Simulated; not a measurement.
**MnV: course of a relaxation**

These are results of an electronic-structure code, DFT r2SCAN, scalar-relativistic, plane waves, PAW, not measurements. Run with 500 eV cutoff, 14×14×14 k-mesh, Gaussian smearing of 0.10 eV, collinear spin.

What was changed: relaxed at -2 GPa.

With moments and this functional the run may sit in a state above the lowest one.

Command:

```bash
dft run input.yaml --threads 1 --pin off --max-ram 2560MiB --backend cpu --events-out ev --progress --plain --runs-dir out
```

Input:

```yaml
crystal:
  lattice:
    - [2.9969802178, 0.0, 0.0]
    - [0.0, 2.9969802178, 0.0]
    - [0.0, 0.0, 2.9969802178]
  atoms:
    - { symbol: Mn, position: [0.0, 0.0, 0.0], spin: 2.93 }
    - { symbol: V, position: [0.5, 0.5, 0.5], spin: -2.16 }
basis:
  ecutwfc: 500
kpoints:
  mp_grid: { grid: [14, 14, 14] }
hamiltonian:
  xc: r2scan
scf:
  occupations: { method: gaussian, width: 0.1 }
output:
  forces: true
  stress: true
  eigenvalues: true
  populations: true
magnetization:
  spin_polarized: true
relax:
  adjacent_minimum: "off"
  f_tol: 0.008
  max_steps: 50
  cell: { stress_tol: 0.08, p_target: -2.0 }
```

F is the free energy. Steps run on the plane waves of an earlier cell, but the last one, and at times one on the way, on a freshly chosen basis, so a repeated geometry can differ a little in energy. The relaxation lowers the enthalpy F + PV at the target pressure, so F itself can rise.

Steps:

```json
{"step": "1", "F − F(1) (eV)": "0.0000", "largest force component (eV/Å)": "0.000", "V (Å³/atom)": "13.459", "P (GPa)": "-1.61"}
{"step": "2", "F − F(1) (eV)": "0.0007", "largest force component (eV/Å)": "0.000", "V (Å³/atom)": "13.491", "P (GPa)": "-1.80"}
{"step": "3", "F − F(1) (eV)": "0.0016", "largest force component (eV/Å)": "0.000", "V (Å³/atom)": "13.525", "P (GPa)": "-2.00"}
{"step": "4", "F − F(1) (eV)": "0.0015", "largest force component (eV/Å)": "0.000", "V (Å³/atom)": "13.525", "P (GPa)": "-2.00"}
```

Relaxed structure:

```
CELL_PARAMETERS angstrom
3.00188 0.00000 0.00000
0.00000 3.00188 0.00000
0.00000 0.00000 3.00188
ATOMIC_POSITIONS crystal
Mn 0.00000 0.00000 0.00000
V 0.50000 0.50000 0.50000
```

The structure is cubic, space group Pm-3m (No. 221). Conventional cell: a = 3.002 Å, b = 3.002 Å, c = 3.002 Å, α = 90.00°, β = 90.00°, γ = 90.00°. Mn (site symmetry m-3m) has 8 V at 2.60 Å as nearest neighbours. V (site symmetry m-3m) is surrounded by 8 Mn at 2.60 Å.

The run converged. Time: 100 s on 1 thread of Arm Neoverse V1 (shared host), peak memory 0.52 GiB.